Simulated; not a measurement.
## TeO2: start and end of a relaxation

A trial structure of TeO2 was built thus: random cell by space group and Wyckoff sites (R-3m, No. 166). The dimensions are guesses.

start.xyz

```xyz
3
Lattice="2.5044 1.4459 2.9348 -2.5044 1.4459 2.9348 0.0000 -2.8919 2.9348" Properties=species:S:1:pos:R:3 pbc="T T T"
Te    0.0000    0.0000    4.4021
O     0.0000    0.0000    0.6513
O     0.0000    0.0000    8.1530
```

Level of theory: DFT PBE, scalar-relativistic, plane waves, PAW. Cutoff 420 eV, Gaussian smearing, Γ-centred meshes. Cell and atoms relax first on a coarse mesh and then on a finer one. In between, the cell is made exact in the group found at 0.06 Å. In metals the finer mesh still leaves noise of several meV/atom or more. The steps can't lower the symmetry of their start. No spin polarisation.

end.xyz

```xyz
3
Lattice="2.0988 1.2117 2.7928 -2.0988 1.2117 2.7928 0.0000 -2.4234 2.7928" Properties=species:S:1:pos:R:3 pbc="T T T"
Te    0.0000    0.0000    4.1891
O     0.0000    0.0000    0.7167
O     0.0000    0.0000    7.6615
```

The symmetry stays R-3m (No. 166). The volume per atom shrinks by 33.2 %, from 21.3 to 14.2 Å³. The shortest distance goes from 1.30 Å (O–O) to 1.43 Å (O–O). The ratio c/a of the conventional cell changes by a factor of 1.14. The energy falls by about 0.33 eV/atom (the start's value is from the coarse mesh).

| Quantity | Value |
| --- | --- |
| Volume per atom | 14.20 Å³ |
| Density | 6.22 g/cm³ |
| Formation energy | +0.13 eV/atom |
| Gap on the 12×12×12 mesh of the 3-atom cell | 0 eV (a metal) |

The zero of energy is the elements' standard structures at the same level (O₂ as a molecule); no fitted shifts are applied. It can't be a ground state, since the elements alone are lower.

The last run used Gaussian smearing of 0.10 eV. These runs have no spin–orbit coupling, which can matter for Te. The reference form of Te is held partly by dispersion forces, which this level lacks. A structure relaxed within its symmetry needn't be a true minimum. In all, the 3 runs took 49 s on 1 thread of Intel(R) Xeon(R) 6975P-C (Granite Rapids), with other jobs on the host. Another cell of TeO2 relaxed alike, in P2_12_12_1 (a cell as deposited in COD), lies 1.11 eV/atom lower, so this cell isn't the stable form at this level.
